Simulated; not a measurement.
# Ba2LaIrO6 (R-3): the equilibrium volume

Aim: the volume at which the pressure of Ba2LaIrO6 (R-3) vanishes.

Program: an electronic-structure code. Level of theory: DFT PBEsol, scalar-relativistic, plane waves, PAW. These are calculated values, not measurements.

### 1 The structure to begin with

It takes space group R-3 (No. 148, trigonal). The conventional cell has a = 6.149 Å, b = 6.149 Å, c = 14.931 Å, α = 90.00°, β = 90.00°, γ = 120.00°. Around Ba (site symmetry 3) lie 12 O at 2.88 to 3.29 Å. Ir (site symmetry -3) is surrounded by 6 O at 1.99 Å. La (site symmetry -3) is surrounded by 6 O at 2.36 Å. 

Structure file:

```cif
data_structure
_symmetry_space_group_name_H-M 'R-3:H'
_symmetry_Int_Tables_number 148
_cell_length_a 6.1494
_cell_length_b 6.1494
_cell_length_c 14.9307
_cell_angle_alpha 90.000
_cell_angle_beta 90.000
_cell_angle_gamma 120.000
_cell_volume 488.97
loop_
_atom_site_label
_atom_site_type_symbol
_atom_site_symmetry_multiplicity
_atom_site_Wyckoff_symbol
_atom_site_fract_x
_atom_site_fract_y
_atom_site_fract_z
_atom_site_occupancy
Ba1 Ba 6 c 0.33333 0.66667 0.91793 1
Ir1 Ir 3 b 0.33333 0.66667 0.16667 1
La1 La 3 a 0.00000 0.00000 0.00000 1
O1 O 18 f 0.14805 0.36313 0.08969 1
```

Starting moments: Ir 2.00 μB.

### 2 The first run (PBEsol, 6×6×6 mesh)

File input.yaml:

```yaml
crystal:
  lattice:
    - [3.07471835, 1.77518947, 4.97691661]
    - [-3.07471835, 1.77518947, 4.97691661]
    - [0.0, -3.55037893, 4.97691661]
  atoms:
    - { symbol: Ba, position: [0.251265, 0.251265, 0.251265] }
    - { symbol: Ba, position: [0.748735, 0.748735, 0.748735] }
    - { symbol: Ir, position: [0.5, 0.5, 0.5], spin: 2.0 }
    - { symbol: La, position: [0.0, 0.0, 0.0] }
    - { symbol: O, position: [0.237744, 0.304773, 0.726564] }
    - { symbol: O, position: [0.726564, 0.237744, 0.304773] }
    - { symbol: O, position: [0.304773, 0.726564, 0.237744] }
    - { symbol: O, position: [0.762256, 0.695227, 0.273436] }
    - { symbol: O, position: [0.273436, 0.762256, 0.695227] }
    - { symbol: O, position: [0.695227, 0.273436, 0.762256] }
basis:
  ecutwfc: 420
kpoints:
  mp_grid: { grid: [6, 6, 6] }
hamiltonian:
  xc: pbesol
scf:
  occupations: { method: gaussian, width: 0.1 }
  lower_state_search: "off"
output:
  forces: true
  stress: true
  eigenvalues: true
  populations: true
magnetization:
  spin_polarized: true
```

Command:

```console
$ dft run input.yaml --threads 8 --pin off --max-ram 14336MiB --backend cpu --events-out ev --progress --plain --runs-dir out
```

Standard output, cut to the lines that bear on the results:

```text
Warning: RAYON_NUM_THREADS=8 ignored (pool sized by the plan → 8); use --threads N
La: projections on atomic orbitals take those of the free atom [Kr 4d10] 4f0 5s2 5p6 5d1 6s2, of charge +0.00 (hamiltonian.pseudopotentials.projection_atoms); the dataset's partial waves leave at most 1.9e-5 of an orbital's norm unspanned inside its sphere
[...]
Pseudopotentials: kind: paw
Pseudopotential: Ba, paw, valence charge 10, recommended cutoff 420 eV (normal), Ba.paw
Pseudopotential: Ir, paw, valence charge 17, recommended cutoff 420 eV (normal), Ir.paw
Pseudopotential: La, paw, valence charge 11, recommended cutoff 420 eV (normal), La.paw
Pseudopotential: O, paw, valence charge 6, recommended cutoff 420 eV (normal), O.paw
Functional definition: PBEsol
[...]
Crystal: 10 atoms, lattice volume = 162.990 Å³
Basis set: ecut = 420 eV, 3167 PW (Γ), exchange–correlation on 90×90×90 points (8 copies of the dense FFT grid, shifted against one another)
Bands: 53, of which v1, the nominal top of the filled ones, is band 42 counted from 1 (41 counted from 0)
Symmetry: 6 space group operations
Space group: R-3 (ITA 148), of the structure as read, at distance tolerance 5.5e-5 Å
Magnetic group: BNS 148.17 (UNI 1247), of the structure as read, at distance tolerance 5.5e-5 Å
k-points: 40 of 216
[...]
Starting moments: Σ|m| = 2 μB on 1 of 10 sites
[...]
SCF converged after 14 iterations
Magnetization: 1.9995 μB (42.9998 up, 41.0002 down)
Absolute magnetization: 2.0505 μB (∫|ρ↑−ρ↓|, with the PAW one-centre terms)
Spin contamination: 0.0046 ħ² per cell (⟨S²⟩ above its minimum at these occupations)
[...]
Free energy (F): -33058.844512 eV
[...]
E sigma→0 (E₀):  -33058.834917 eV
Entropy (-TS):   -0.019189 eV (-1.919 meV/atom)
Fermi energy:    10.436873 eV
[...]
--- Forces (eV/Å), atoms counted from 1 ---
  atom   1  Ba     0.00000000     0.00000000     0.03261812
  atom   2  Ba    -0.00000000    -0.00000000    -0.03261812
  atom   3  Ir    -0.00000000     0.00000000    -0.00000000
  atom   4  La    -0.00000000     0.00000000     0.00000000
  atom   5  O      0.01011436     0.27057988     0.19777949
  atom   6  O     -0.23938623    -0.12653064     0.19777949
  atom   7  O      0.22927187    -0.14404923     0.19777949
  atom   8  O     -0.01011436    -0.27057988    -0.19777949
[...]
--- Stress (GPa, compression-positive) ---
       -7.149234       0.000000       0.000000
       -0.000000      -7.149234       0.000000
        0.000000       0.000000      -7.114903
  P = ⅓ Tr σ = -7.1378 GPa (-71.378 kbar)
--- Band table (eV; the first three rows and the last of 80) ---
[...]
--- Löwdin populations: 10 sites ---
  site symbol       q [e]    m [muB]
     0     Ba      8.2022     0.0056
     1     Ba      8.2022     0.0056
     2     Ir     15.3843     1.0980
     3     La     10.6175    -0.0048
     4      O      6.8034     0.1437
     5      O      6.8034     0.1437
     6      O      6.8034     0.1437
     7      O      6.8034     0.1437
     8      O      6.8034     0.1437
     9      O      6.8034     0.1437
  spilling = 0.009207 (of n_electrons = 84.000000)
```

Wall time 13 s (8 threads of Arm Neoverse V2, shared host); peak memory 1.1 GiB.

Read off: volume 16.299 Å³/atom, pressure -7.14 GPa, metallic, spin moments in the atoms' spheres Ir 0.84; O 0.11 μB.

(Part 1 of 2 ends here.)
